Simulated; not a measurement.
Crystal: CrAgO2.

```xyz
4
Lattice="1.4925 0.8617 6.1700 -1.4925 0.8617 6.1700 0.0000 -1.7234 6.1700" Properties=species:S:1:pos:R:3 pbc="T T T"
Ag    0.0000    0.0000    0.0000
Cr    0.0000    0.0000    9.2550
O     0.0000    0.0000   16.4387
O     0.0000    0.0000    2.0713
```

Program: an electronic-structure code. Alike in all runs: task band structure; potentials or basis all-electron LAPW, scalar-relativistic; spin collinear, ferromagnetic start; cell as given; k mesh 10 × 10 × 10; cutoff (eV) 373; smearing fermi-dirac 0.05 eV; basis error allowed 0.002 eV/atom.

Question: Order these runs on this cell by their pressure, lowest first.
A. level LDA
B. level PBEsol
C. level r2SCAN

Answer: A (-9.6 GPa), B (-3.4 GPa), C (0.1 GPa).

Caveats: a cell with one magnetic atom can't hold antiferromagnetic order, which such compounds often take.

Not every run made on this cell is shown here.

Wall times with 4 atoms in the input: PBEsol band structure, 62 s; LDA band structure, 69 s; r2SCAN band structure, 84 s. They ran on 4 threads of Intel Xeon at 2.7 GHz. Each time covers all that its run computed. The hosts were shared, so the times are rough. The program was a development build.
